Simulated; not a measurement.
Pa:

```
CELL_PARAMETERS angstrom
3.92500 0.00000 0.00000
0.00000 3.92500 0.00000
0.00000 0.00000 3.23800
ATOMIC_POSITIONS crystal
Pa 0.00000 0.00000 0.00000
Pa 0.50000 0.50000 0.50000
```

The cell isn't the ideal one: the cell as VASP's run set it.

Base run:

```yaml
Program: unnamed code
Functional: LDA
Potentials_or_basis: all-electron LAPW, scalar-relativistic
Cutoff: 206 eV (chosen from the basis error)
Basis_error_allowed: 0.001 eV/atom
k_mesh: 11 × 11 × 11
Occupations: gaussian, width 0.1 eV
Spin: no spin polarisation
```

Its results: band gap on the k mesh none (metal or under the smearing width); pressure -8.0 GPa.

Problem. The run is repeated on the same cell with these changes: functional from LDA to RPBE; occupations from gaussian, width 0.1 eV to gaussian, width 0.05 eV. What comes out?

Solution. Band gap on the k mesh none (metal or under the smearing width); pressure 1.1 GPa.

Caveats: an open f shell can end in a state above the lowest; spin-orbit coupling is left out, which moves the levels of the heavy elements.

Wall times with 2 atoms in the input: RPBE single point, 41 s; LDA single point, 43 s. They ran on 2 threads of Intel Xeon Platinum 8259CL (Skylake/Cascade Lake). The times give a sense of scale, and aren't a controlled comparison. The hosts were shared with other jobs. The unnamed code was a development build.
